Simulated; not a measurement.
## Calculated with an electronic-structure code: Mo3Os, single run

The input file (plane waves):

```yaml
crystal:
  lattice:
    - [4.924498, 0.0, 0.0]
    - [0.0, 4.924498, 0.0]
    - [0.0, 0.0, 4.924498]
  atoms:
    - { symbol: Os, position: [0.0, 0.0, 0.0] }
    - { symbol: Os, position: [0.5, 0.5, 0.5] }
    - { symbol: Mo, position: [0.25, 0.0, 0.5] }
    - { symbol: Mo, position: [0.5, 0.75, 0.0] }
    - { symbol: Mo, position: [0.75, 0.0, 0.5] }
    - { symbol: Mo, position: [0.5, 0.25, 0.0] }
    - { symbol: Mo, position: [0.0, 0.5, 0.75] }
    - { symbol: Mo, position: [0.0, 0.5, 0.25] }
  symmetry: { tolerance: 0.0003 }
kpoints:
  mp_grid: { grid: [4, 4, 4], shift: [0.5, 0.5, 0.5] }
magnetization:
  spin_polarized: false
scf:
  occupations: { method: fermi_dirac }
hamiltonian:
  pseudopotentials: { kind: paw }
  xc: pbe
basis:
  ecutwfc: 420
  ecutrho_ratio: 9
output:
  forces: true
  stress: true
  eigenvalues: true
```

Launch command:

```bash
dft run input.yaml --threads 1 --pin off --max-ram 2560MiB --backend cpu --events-out ev --progress --plain --runs-dir out
```

Origin of the cell: a database entry, scaled a little.

The smearing width isn't typed, so it takes its default of 0.1 eV.

Output (shortened):

```
Pseudopotentials: kind: paw
Pseudopotential: Os, paw, valence charge 16, recommended cutoff 420 eV (normal), Os.paw
Pseudopotential: Mo, paw, valence charge 14, recommended cutoff 420 eV (normal), Mo.paw
Functional definition: PBE
  exchange = pbe_x(kappa = kappa, mu = beta*pi^2/3)
  correlation = pbe_c(beta = beta)
Crystal: 8 atoms, lattice volume = 119.422 Å³
Basis set: ecut = 420 eV, 2325 PW (Γ), exchange–correlation on 100×100×100 points (8 copies of the dense FFT grid, shifted against one another)
Bands: 70, of which v1, the nominal top of the filled ones, is band 58 counted from 1 (57 counted from 0)
Symmetry: 48 space group operations
Space group: Pm-3n (ITA 223), of the structure as read, at distance tolerance 1.5e-3 Å
k-points: 4 of 64
[… 4 lines left out …]
Initial density: superposition of atomic densities (neutral atoms: chi_scale 0, normalization atom), corrected by the library's trained network
Functional: x = pbe(κ = 0.804, μ = 0.219515), c = pbe(β = 0.066725)
SCF iter   1: F=—  HF=-52505.379640 eV  Δρ=5.46e-3  dr2=4.79e-2
SCF iter   2: F=—  HF=-52505.376620 eV  Δρ=3.06e-3  dr2=1.45e-2
SCF iter   3: F=—  HF=-52505.374520 eV  Δρ=3.56e-4  dr2=1.04e-4
SCF iter   4: F=—  HF=-52505.374510 eV  Δρ=5.01e-5  dr2=1.80e-6
SCF iter   5: F=—  HF=-52505.374524 eV  Δρ=1.15e-5  dr2=9.97e-8
SCF iter   6: F=-52505.374524 eV  HF=-52505.374524 eV  Δρ=2.00e-6  dr2=4.14e-9
SCF 1 converged in 6 iterations: F = -52505.374524 eV  dr2 = 4.14e-9
SCF converged after 6 iterations
Free energy (F): -52505.374524 eV
Harris-Foulkes:  -52505.374524 eV  (|F-HF|=1.41e-9)
Internal energy: -52505.177709 eV  (E = F + TS)
E sigma→0 (E₀):  -52505.276116 eV
Entropy (-TS):   -0.196816 eV (-24.602 meV/atom)
Fermi energy:    22.564932 eV
--- Per-component energies (eV) ---
  E_band       = -431.155880
  E_kinetic    = 3779.501304
  E_local      = -6305.719973  (includes V_loc(G=0)·N_el)
  E_nonlocal   = 854.361922
  E_hartree    = 2236.451745
  E_xc         = -1638.837236
  E_vxc        = -1948.285883  (∫ρ·V_xc dr)
  E_paw        = -37232.136020  (= ΣΔE_a)
  E_vpaw       = -1283.916139  (= ΣTr[D̂ρ^β])
  E_aug_tail   = -0.000027  (compensation charges beyond the density's cutoff)
  E_ewald      = -14198.799424
  E_smearing   = -0.196816  (= −TS)
  Σ components = -52505.374524   (vs F -52505.374524, Δ=0.00e0)
--- Forces (eV/Å), atoms counted from 1 ---
  atom   1  Os     0.000000    -0.000000     0.000000
  atom   2  Os     0.000000    -0.000000     0.000000
  atom   3  Mo     0.000000    -0.000000     0.000000
  atom   4  Mo     0.000000     0.000000     0.000000
  atom   5  Mo     0.000000     0.000000     0.000000
  atom   6  Mo    -0.000000    -0.000000     0.000000
  atom   7  Mo     0.000000    -0.000000     0.000000
  atom   8  Mo     0.000000     0.000000    -0.000000
  max |Σ_I F_I| component: 1.41e-17 eV/Å
--- Stress (GPa, compression-positive) ---
       11.834262       0.000000       0.000000
       -0.000000      11.834262       0.000000
        0.000000       0.000000      11.834262
  P = ⅓ Tr σ = 11.8343 GPa (118.343 kbar)
```

Caveats: no moments, though an odd count or open d shells may carry them; no spin-orbit coupling, though heavy elements are present; the k mesh is coarse if the cell is a metal.

It ran for 2.9 s of wall time on 1 CPU thread(s) of a shared host, from the program's own first density.
